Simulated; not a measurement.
## BeCo: energy against the spiral's wave vector — the program, plane waves and PAW

Space group Pm-3m (No. 221), 2 atoms in the cell of the first input below: a = 2.606 Å, b = 2.606 Å, c = 2.606 Å, α = 90.00°, β = 90.00°, γ = 90.00°.

The structure is a measured one, not always of the ambient phase, taken without relaxation (pressure -3.0 GPa with this functional, without spin–orbit coupling). Functional: PBE.

Each state is solved self-consistently from atoms in the crystal's own cell, by the generalised Bloch theorem and without spin–orbit coupling. One of the inputs (q = (0.000, 0.500, 0.000)); the others differ in the wave vector alone:

```yaml
crystal:
  lattice:
    - [2.6060019134, 0.0, 0.0]
    - [0.0, 2.6060019134, 0.0]
    - [0.0, 0.0, 2.6060019134]
  atoms:
    - { symbol: Be, position: [0.0, 0.0, 0.0] }
    - { symbol: Co, position: [0.5, 0.5, 0.5], spin: 0.45, spin_axis: [1.0, 0.0, 0.0] }
basis:
  ecutwfc: 420
  ecutrho_ratio: 4
kpoints:
  mp_grid: { grid: [14, 14, 14] }
hamiltonian:
  xc: pbe
scf:
  occupations: { method: gaussian, width: 0.05 }
output:
  forces: true
  stress: false
  eigenvalues: true
  populations: true
magnetization:
  noncollinear: true
  spin_orbit: false
  spin_spiral: { q: [0.0, 0.5, 0.0] }
```

```bash
dft run input.yaml --threads 4 --pin off --max-ram 9216MiB --backend cpu --events-out ev --progress --plain --runs-dir out
```

Time: 51 s on 4 threads of Intel(R) Xeon(R) Processor @ 2.50GHz (Skylake/Cascade Lake) (shared host), peak memory 0.63 GiB.

Question: Rank these by energy, lowest first (extrapolated to zero smearing, counted from the spiral at q = 0, meV per cell).
A. q = (0.250, 0.250, 0.250)
B. q = (0.000, 0.375, 0.000)
C. q = (0.500, 0.500, 0.000)
D. q = (0.000, 0.250, 0.000)
E. q = (0.500, 0.500, 0.500)
F. q = (0.000, 0.500, 0.000)
G. q = (0.250, 0.250, 0.000)
H. q = (0.000, 0.000, 0.000)
I. q = (0.000, 0.125, 0.000)

Answer: H (0.00), I (3.39), D (8.68), E (9.99), B (10.41), F (10.42), A (10.94), C (11.13), G (11.40).

```
                    order  meV per cell  largest spin moment, Gaussian weights (μB)
q = (0.000, 0.000, 0.000)          0.00                                        0.40
q = (0.000, 0.500, 0.000)         10.42                                        0.13
q = (0.500, 0.500, 0.000)         11.13                                        0.00
q = (0.500, 0.500, 0.500)          9.99                                        0.00
q = (0.000, 0.250, 0.000)          8.68                                        0.30
q = (0.250, 0.250, 0.000)         11.40                                        0.00
q = (0.250, 0.250, 0.250)         10.94                                        0.00
q = (0.000, 0.125, 0.000)          3.39                                        0.40
q = (0.000, 0.375, 0.000)         10.41                                        0.17
```

The spin moment changes by 100 % over these states, which a model of rigid moments leaves out. Differences under a few meV may lie within the mesh error, so those places of the ranking aren't settled.

Caveats: each run may end in a state that is not the lowest; only the orders listed are compared, and the order found in nature may be another, or none; starting moments were lost; the ferromagnetic state is metallic at this level, and the k-mesh was not tested.

Among the spirals computed, the uniform ferromagnet is lowest, and along (0, q, 0) the energy climbs and then levels off as the moment shrinks from 0.40 to 0.13 μB. This is the behaviour of a weak itinerant magnet. The Co d states, broadened by hybridisation with Be s and p states, probably only just meet the Stoner condition at q = 0, and the exchange enhancement is too weak at shorter wavelengths to sustain a comparable moment.

The four states with zero moment are physically one and the same non-magnetic solution, so their spread from 9.99 to 11.40 meV is numerical, probably because the wave vector shifts the k-points sampled by the two spin components. Their order therefore carries no meaning, and the weakly polarised spirals at 10.41 and 10.42 meV can't be separated from them in energy. The plateau thus mainly measures the energy gained by forming the ferromagnetic moment, not the cost of turning neighbouring moments against each other, and gives no direct measure of a Curie temperature.
